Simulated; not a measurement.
Working through cell relaxations under several functionals of RbCaH₃, space group Pm-3m

With the program through its Python package.

Run as a notebook:

In [1]:
```python
import warnings

import dft as az
import numpy as np
```

In [2]:
```python
config = {
    "occupations": "fixed",
    "force_tol": 0.03,
}
```

In [3]:
```python
def edges_and_angles(cell):
    cell = np.asarray(cell)
    a, b, c = np.linalg.norm(cell, axis=1)
    cosines = cell[1] @ cell[2] / (b * c), cell[0] @ cell[2] / (a * c), cell[0] @ cell[1] / (a * b)
    return (a, b, c, *np.degrees(np.arccos(cosines)))
```

In [4]:
```python
warnings.simplefilter("ignore", az.DeckWarning)
```

In [5]:
```python
structure = (
    az.Lattice.cubic(4.547)
    .space_group(221)
    .atom("Rb", [0.0, 0.0, 0.0])
    .atom("Ca", [0.5, 0.5, 0.5])
    .atom("H", [0.0, 0.5, 0.5])
)
```

In [6]:
```python
structure.resolved().sites[-1]
```
Out [6]:
```text
Site(symbol='H', position=(0.5, 0.5, 0.0), moment=None, axis=None, held=None, saved=None)
```

In [7]:
```python
setup = structure.calculation()
setup = setup.kpoints(4).occupations(config["occupations"])
setup = setup.relax(cell=True, force_tolerance=config["force_tol"])
```

In [8]:
```python
levels = [("r2scan", "rvv10"), ("r2scan", "none"), ("pbesol", "none")]
print("level            a       b       c    alpha   beta  gamma  V/atom  steps")
for name, dispersion in levels:
    seen = []
    run = setup.functional(name, dispersion=dispersion).session().plan()
    outcome = run.execute(on_event=lambda e: seen.append(e) if e["event"] == "relax_step" else None)
    cell = outcome.lattice.cell_ang
    label = name if dispersion == "none" else f"{name}+{dispersion}"
    print("{:13s} {:7.4f} {:7.4f} {:7.4f} {:6.2f} {:6.2f} {:6.2f}".format(label, *edges_and_angles(cell)), f"{abs(np.linalg.det(cell)) / len(outcome.lattice.sites):7.3f} {len(seen):5d}")
```
```text
level            a       b       c    alpha   beta  gamma  V/atom  steps
r2scan+rvv10   4.4911  4.4911  4.4911  90.00  90.00  90.00  18.117     5
r2scan         4.5172  4.5172  4.5172  90.00  90.00  90.00  18.434     3
pbesol         4.4717  4.4717  4.4717  90.00  90.00  90.00  17.883     4
```

From smallest to largest: PBEsol (17.88 Å³ an atom, -4.9 % against the start), r2SCAN+RVV10 (18.12 Å³ an atom, -3.6 % against the start) and r2SCAN (18.43 Å³ an atom, -2.0 % against the start). The spread is 3.1 % in volume.

Reading the output:
- Forces vanish by symmetry, so the ions can't move, and the end may be a saddle.
- The structure is a deposited one; some such entries were measured under pressure or heat, so a shift against it needn't be the functional's error alone.
- Hardware and time: 46 s on 1 thread of Intel(R) Xeon(R) Processor @ 2.30GHz (shared host), peak memory 0.81 GiB.
